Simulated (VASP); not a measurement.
Results of a calculation; reference values are marked as such.
# Bands with their orbital characters: plain input against converged settings

Plain means here: program defaults, k points 0.5 per Å apart. The error is the difference from a run with the tightest settings of the same material. Wanted: smallest gap over path and mesh within 0.01 eV; orbital make-up of the valence top within 0.02; orbital make-up of the conduction bottom within 0.02.

| Material | Functional | Smallest gap over path and mesh: error (eV) | Orbital make-up of the valence top: error | Orbital make-up of the conduction bottom: error | Worst error over its tolerance |
|---|---|---|---|---|---|
| GaAs (F-43m) | PBE | 0.020 | 0.002 | 0.001 | 2 |
| C (Fd-3m) | PBEsol | 0.013 | 0.000 | 0.000 | 1.3 |
| BAs (F-43m) | PBEsol | 0.018 | 0.001 | 0.002 | 1.8 |
| GaSb (F-43m) | r2SCAN | 0.007 | 0.002 | 0.000 | 0.71 |
| BeTe (F-43m) | PBE | 0.013 | 0.003 | 0.004 | 1.3 |
| GaP (F-43m) | PBE | 0.022 | 0.001 | 0.006 | 2.2 |
| GaN (F-43m) | PBE | 0.026 | 0.003 | 0.002 | 2.6 |

6 of the 7 plain inputs miss the tolerance; the largest miss is GaN (F-43m), at 2.6 times it.

Wall times with 2 atoms in the input: PBE relaxation (3 runs), 2 to 2.4 min each; PBEsol relaxation (2 runs), 49 s to 4.7 min each; r2SCAN relaxation, 16 min; PBE relaxation with spin-orbit coupling, 20 min. They ran on 2 MPI ranks of various AMD EPYC and Intel Xeon processors. This isn't a like-for-like benchmark. The hosts were shared, so the times are rough.
